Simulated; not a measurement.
SbPd: computed DOS

```xyz
4
Lattice="4.0700 0.0000 0.0000 -2.0350 3.5247 0.0000 0.0000 0.0000 5.5820" Properties=species:S:1:pos:R:3 pbc="T T T"
Sb    0.0000    2.3498    1.3955
Sb    2.0350    1.1749    4.1865
Pd    0.0000    0.0000    0.0000
Pd    0.0000    0.0000    2.7910
```

The geometry is COD entry 9008907, unchecked; take it as a test cell. It is an old determination, and later ones may differ.

Spin polarisation is left out, and whether a magnetic state lies lower isn't shown here.

No spin–orbit coupling, which matters for the heavy atoms here.

Level of theory: DFT, PBE, all-electron LAPW, scalar-relativistic.

The runs use a Γ-centred 9×9×6 k mesh, Fermi–Dirac smearing of 0.05 eV, basis error target 1 meV/atom, no spin polarisation.

States per eV and cell, averaged over 0.6 eV, from -10.0 to 5.4 eV, with energies (bin centres) from the Fermi level; empty bins are left out. The partial columns, the largest 3 alone, are projections on Löwdin-orthogonalised atomic shells (those that the program's projection atoms carry: the occupied ones and, for some elements, an empty d or f shell; other empty shells have no column), summed over atoms of an element. Weights on diffuse s and p shells depend on that basis and aren't pure angular character.

```json
{"E (eV)": "-9.8", "total": "3.23", "Pd 4d": "0.51", "Sb 5p": "0.17", "Sb 5s": "2.52"}
{"E (eV)": "-9.2", "total": "0.67", "Pd 4d": "0.11", "Sb 5p": "0.02", "Sb 5s": "0.53"}
{"E (eV)": "-8.6", "total": "0.01", "Pd 4d": "0.00", "Sb 5p": "0.00", "Sb 5s": "0.01"}
{"E (eV)": "-6.2", "total": "0.88", "Pd 4d": "0.30", "Sb 5p": "0.54", "Sb 5s": "0.01"}
{"E (eV)": "-5.6", "total": "3.73", "Pd 4d": "1.56", "Sb 5p": "2.06", "Sb 5s": "0.04"}
{"E (eV)": "-5.0", "total": "4.58", "Pd 4d": "3.17", "Sb 5p": "1.32", "Sb 5s": "0.04"}
{"E (eV)": "-4.4", "total": "5.47", "Pd 4d": "4.20", "Sb 5p": "1.16", "Sb 5s": "0.05"}
{"E (eV)": "-3.8", "total": "6.32", "Pd 4d": "4.90", "Sb 5p": "1.22", "Sb 5s": "0.11"}
{"E (eV)": "-3.2", "total": "8.60", "Pd 4d": "7.42", "Sb 5p": "0.96", "Sb 5s": "0.10"}
{"E (eV)": "-2.6", "total": "5.66", "Pd 4d": "4.93", "Sb 5p": "0.57", "Sb 5s": "0.08"}
{"E (eV)": "-2.0", "total": "2.18", "Pd 4d": "1.30", "Sb 5p": "0.72", "Sb 5s": "0.10"}
{"E (eV)": "-1.4", "total": "2.17", "Pd 4d": "1.02", "Sb 5p": "0.98", "Sb 5s": "0.09"}
{"E (eV)": "-0.8", "total": "2.06", "Pd 4d": "0.87", "Sb 5p": "1.00", "Sb 5s": "0.11"}
{"E (eV)": "-0.2", "total": "1.92", "Pd 4d": "0.67", "Sb 5p": "1.01", "Sb 5s": "0.16"}
{"E (eV)": "0.4", "total": "1.99", "Pd 4d": "0.54", "Sb 5p": "1.16", "Sb 5s": "0.19"}
{"E (eV)": "1.0", "total": "1.08", "Pd 4d": "0.23", "Sb 5p": "0.70", "Sb 5s": "0.07"}
{"E (eV)": "1.6", "total": "2.09", "Pd 4d": "0.41", "Sb 5p": "1.38", "Sb 5s": "0.10"}
{"E (eV)": "2.2", "total": "1.85", "Pd 4d": "0.31", "Sb 5p": "1.29", "Sb 5s": "0.06"}
{"E (eV)": "2.8", "total": "2.01", "Pd 4d": "0.30", "Sb 5p": "1.48", "Sb 5s": "0.03"}
{"E (eV)": "3.4", "total": "0.76", "Pd 4d": "0.11", "Sb 5p": "0.57", "Sb 5s": "0.01"}
{"E (eV)": "4.0", "total": "0.38", "Pd 4d": "0.01", "Sb 5p": "0.03", "Sb 5s": "0.00"}
{"E (eV)": "4.6", "total": "1.80", "Pd 4d": "0.03", "Sb 5p": "0.13", "Sb 5s": "0.01"}
{"E (eV)": "5.2", "total": "2.40", "Pd 4d": "0.04", "Sb 5p": "0.20", "Sb 5s": "0.00"}
```

Q: Where is the centre of the filled Pd 4d states between -14 eV and the top of the filled states?

A: -3.63 eV from the Fermi level.

Timing: the run behind this (4 atoms in its input) took 78 s of wall time on one thread of Intel Xeon 6975P-C (Granite Rapids), with a peak memory of 0.75 GiB. Launch command: `dft run input.yaml --threads 1 --pin off --max-ram 4096MiB --backend cpu --events-out ev --progress --plain --runs-dir out`. The host was shared with other jobs. The program was a development build.
